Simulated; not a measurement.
A plane-wave DFT run (scalar-relativistic PAW potentials unless the input names others): input and command.

```yaml
crystal:
  lattice:
    - [3.2092715325, 0.0, 0.0]
    - [-1.6046357662, 2.7793106748, 0.0]
    - [0.0, 0.0, 4.7935036]
  atoms:
    - { symbol: Mg, position: [0.3333333333, 0.6666666667, 0.25] }
    - { symbol: Mg, position: [0.6666666667, 0.3333333333, 0.75] }
basis:
  ecutwfc: "20 eV"
kpoints:
  mp_grid: { grid: [18, 18, 10] }
hamiltonian:
  xc: lda
scf:
  occupations: { method: gaussian, width: 0.15 }
  max_iter: 60
output:
  forces: true
  eigenvalues: true
  stress: true
```

```bash
dft run input.yaml --threads 1 --pin off --max-ram 1228MiB --backend cpu --events-out ev --progress --plain --runs-dir out
```

What is wrong with this input?

The program refuses it, because of a cutoff far too low (basis.ecutwfc: 420 → "20 eV"). With the sound run's settings it is accepted.

Abridged log:
```
Error: inconsistent input (basis.ecutwfc, kpoints): the smallest per-k basis holds n_pw = 4 plane waves (k-point 3, counted from 0 among those solved) but the deck needs at least 11 band(s) per channel, and no run solves more bands than the smallest per-k basis has plane waves; raise basis.ecutwfc until the smallest per-k basis, which caps the automatic band count, holds at least 11 plane waves
```